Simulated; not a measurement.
# MnRh: energy less free atoms and pressure against volume scale

Periodic Kohn-Sham DFT of a crystal at fixed atoms, scaled to volume_scale times the given cell; pressure positive in compression, energy less spherical unpolarised free atoms, largest_vzz the field gradient of largest size among the nuclei. The results are calculated, by an electronic-structure code.

The cell before it is scaled or strained (space group P4/mmm, No. 123):
```
MnRh
1.0
      2.7789     0.0000     0.0000
      0.0000     2.7789     0.0000
      0.0000     0.0000     3.5600
Mn Rh
1 1
Direct
  0.00000 0.00000 0.00000
  0.50000 0.50000 0.50000
```

Settings of every row: method all-electron LAPW; functional PBE; relativity scalar; k mesh 13x13x10; filling fermi-dirac; smearing width 0.03 eV; basis error target 0.5 meV/atom; nucleus gaussian.

Atom:
| element | start moment (bohr magneton) |
| --- | --- |
| Mn | 4 |
| Rh | 0 |

Limits: with one magnetic atom in the cell only parallel moments are possible.

| row | volume scale | V (Å³/atom) | energy less free atoms (eV/atom) | pressure (GPa) | cell moment (bohr magneton) |
| --- | --- | --- | --- | --- | --- |
| 1 | 0.9405 | 12.928 | -8.377 | 10.857 | 3.037 |
| 2 | 0.97 | 13.333 | -8.397 | 5.136 | 3.211 |
| 3 | 1 | 13.746 | -8.4039 | 0.368 | 3.39 |
| 4 | 1.03 | 14.158 | ? | ? | ? |
| 5 | 1.06 | 14.57 | -8.3841 | -7.715 | 3.617 |

Question: what energy less free atoms and pressure should row 4 give?

Worked fit of energy less free atoms. Take u = (V_r/V)^(2/3) − 1 with V_r = 13.54 Å³ an atom, which is twice the finite (Eulerian) strain; such expansions in the strain, on which the Birch-Murnaghan equation of state is built, carry the rest volume and the bulk modulus. The shown rows have u = 0.03132, 0.01032, -0.01002, -0.0477. Least squares give energy less free atoms = −8.40204 + 0.3336 × u + 14.879 × u² eV/atom; a straight line predicts inner rows, each left out in turn, worse (root mean square 0.015 against 2.6e-05 eV/atom). All shown rows lie on it to the printed digit. Its lowest point lies at u = -0.0112, or V = 13.77 Å³ an atom, and the curvature there gives the bulk modulus at fixed shape and fractions, B = (4/9)(1 + u)² E″(u)/V = 150 GPa. Letting shape and atoms relax would as a rule lower it, by much in layered, chain or molecular crystals. The withheld row has u = -0.02932, so the fit gives −8.40204 + 0.3336 × (-0.02932) + 14.879 × (-0.02932)² = -8.3990 eV/atom.

The calculation gave -8.3992 eV/atom. The fit lies 0.0002 eV/atom (0.74 % of the column's range) above it; its largest miss of a shown row is 0.0000 eV/atom.

Worked fit of pressure. Take u = (V_r/V)^(2/3) − 1 with V_r = 13.54 Å³ an atom, which is twice the finite (Eulerian) strain; such expansions in the strain, on which the Birch-Murnaghan equation of state is built, carry the rest volume and the bulk modulus. The shown rows have u = 0.03132, 0.01032, -0.01002, -0.0477. Least squares give pressure = 2.6707 + 243.24 × u + 541.29 × u² GPa; a straight line predicts inner rows, each left out in turn, worse (root mean square 0.53 against 0.21 GPa). The rows lie off it by 0.037, -0.103, 0.080, -0.015 (root mean square 0.068 GPa). The pressure vanishes at u = -0.0113, or V = 13.77 Å³ an atom, and there the bulk modulus at fixed shape and fractions is B = −V dP/dV = (2/3)(1 + u) dP/du = 152 GPa. Letting shape and atoms relax would as a rule lower it, by much in layered, chain or molecular crystals. The withheld row has u = -0.02932, so the fit gives 2.6707 + 243.24 × (-0.02932) + 541.29 × (-0.02932)² = -3.996 GPa.

The calculation gave -3.944 GPa. The fit lies 0.052 GPa (1.3 % of the value, 0.28 % of the column's range) below it; its largest miss of a shown row is 0.103 GPa.

The other values of row 4: cell moment 3.519 bohr magneton.

Time and hardware: 5 timed runs behind this (inputs of 2 atoms) took 96 s to 3.6 min of wall time each (median 2.2 min), on one thread of Intel Xeon Platinum 8559C (Emerald Rapids). Launch command: `dft run input.yaml --threads 1 --pin off --max-ram 3072MiB --backend cpu --events-out ev --progress --plain --runs-dir out`. The hosts were shared, and the program was a development build.
